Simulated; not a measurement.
## Choice of functional: SnAs

```
Sn As
1.0
     0.00000    2.84050    2.84050
     2.84050    0.00000    2.84050
     2.84050    2.84050    0.00000
Sn As
1 1
Cartesian
  0.0000 0.0000 0.0000
  2.8405 2.8405 2.8405
```

Atoms are numbered in the order listed.

The cell is COD entry 9008723, as deposited and not checked against the literature; nothing was relaxed. It differs from other determinations.

Spin–orbit coupling is left out, though it moves levels of the heavy atoms by tenths of an eV or more.

One fixed cell is solved with several functionals by all-electron LAPW, scalar-relativistically. A positive pressure means that the functional wants a larger cell.

The runs use a Γ-centred 11×11×11 k mesh, Fermi–Dirac smearing of 0.05 eV, basis error target 0.5 meV/atom, no spin polarisation.

(1) Order the settings by the pressure that they give at this fixed cell, lowest first.
A. r²SCAN
B. PBEsol
C. PBE
D. LDA

Answers

(1) D (-0.47 GPa), B (1.27 GPa), A (2.82 GPa), C (4.75 GPa).

Run times: 4 timed runs behind this (inputs of 2 atoms) took 16 to 21 s of wall time each, on one thread (processor not recorded). Launch command of the longest: `dft run input.yaml --threads 1 --pin off --max-ram 2048MiB --backend cpu --events-out ev --progress --plain --runs-dir out`. The program was a development build.
